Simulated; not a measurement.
**Deforming BaGaGeH**

```yaml
crystal:
  lattice:
    - [4.37580, 0.00000, 0.00000]
    - [-2.18790, 3.78955, 0.00000]
    - [0.00000, 0.00000, 5.26870]
  atoms:
    - { symbol: Ba, position: [0.33333, 0.66667, 0.00000] }
    - { symbol: Ga, position: [0.00000, 0.00000, 0.55060] }
    - { symbol: Ge, position: [0.66667, 0.33333, 0.44630] }
    - { symbol: H, position: [0.00000, 0.00000, 0.88300] }
```

Atoms are numbered in the order listed.

The cell comes from COD entry 4124024, which wasn't checked; take it as a given geometry.

No spin–orbit coupling, which matters for the heavy atoms here.

Method: DFT, PBEsol, PAW with the program's default frozen-core files, scalar-relativistic.

Sampling and basis: a Γ-centred 8×8×6 k mesh, Fermi–Dirac smearing of 0.02 eV, cutoff 420 eV, no spin polarisation; the PAW files were made with PBE, and the program remakes their frozen cores for this functional.

The unchanged cell is at -2.73 GPa.

x, y and z are the Cartesian axes of the cell as listed; fractional coordinates follow a strain, and an engineering shear is twice the off-diagonal strain component.

Vzz stands for the principal value of largest size of the field-gradient tensor, whatever its axis.

Spin–orbit coupling is left out, which moves gradients at and beside heavy atoms by some per cent and at worst by a factor of two.

Task: One change gave: energy change +2.2 meV/atom; stress change (xx, yy, zz, yz, xz, xy) -0.30, 0.36, 0.06, 0.71, 0.38, 0.57 GPa, compression positive; change of the force on Ge3 (-0.009, -0.039, -0.004) eV/Å; Vzz in 10²¹ V/m²: Ba1 4.71 → 4.83 (η = 0.37), Ga2 2.19 → 2.18 (η = 0.32), Ge3 -8.06 → -8.17 (η = 0.12), H4 0.36 → 0.35 (η = 0.03). Which change was it?
A. equal xy, yz and zx engineering shear strains of +2 %
B. equal xy, yz and zx engineering shear strains of -2 %
C. equal xy, yz and zx engineering shear strains of -1 %
D. equal xy, yz and zx engineering shear strains of +1 %

Result: B. For equal xy, yz and zx engineering shear strains of -1 %: energy change +0.5 meV/atom; stress change (xx, yy, zz, yz, xz, xy) -0.15, 0.17, 0.02, 0.35, 0.19, 0.28 GPa, compression positive; change of the force on Ge3 (-0.003, -0.019, -0.002) eV/Å; Vzz in 10²¹ V/m²: Ba1 4.71 → 4.74 (η = 0.19), Ga2 2.19 → 2.19 (η = 0.16), Ge3 -8.06 → -8.10 (η = 0.06), H4 0.36 → 0.35 (η = 0.01). For equal xy, yz and zx engineering shear strains of +1 %: energy change +0.5 meV/atom; stress change (xx, yy, zz, yz, xz, xy) 0.16, -0.14, 0.02, -0.35, -0.20, -0.29 GPa, compression positive; change of the force on Ge3 (0.002, 0.020, -0.001) eV/Å; Vzz in 10²¹ V/m²: Ba1 4.71 → 4.74 (η = 0.19), Ga2 2.19 → 2.19 (η = 0.16), Ge3 -8.06 → -8.09 (η = 0.06), H4 0.36 → 0.35 (η = 0.03). For equal xy, yz and zx engineering shear strains of +2 %: energy change +2.1 meV/atom; stress change (xx, yy, zz, yz, xz, xy) 0.33, -0.26, 0.06, -0.69, -0.40, -0.57 GPa, compression positive; change of the force on Ge3 (0.003, 0.040, -0.004) eV/Å; Vzz in 10²¹ V/m²: Ba1 4.71 → 4.83 (η = 0.37), Ga2 2.19 → 2.18 (η = 0.34), Ge3 -8.06 → -8.16 (η = 0.13), H4 0.36 → 0.35 (η = 0.03).

Cost: 5 timed runs behind this (inputs of 4 atoms) took 22 to 55 s of wall time each (median 26 s), on one thread of Arm Neoverse V2 or Intel Xeon 6975P-C (Granite Rapids). Launch command: `dft run input.yaml --threads 1 --pin off --max-ram 4096MiB --backend cpu --events-out ev --progress --plain --runs-dir out`. The hosts were shared, so the times are rough. The program was a development build.
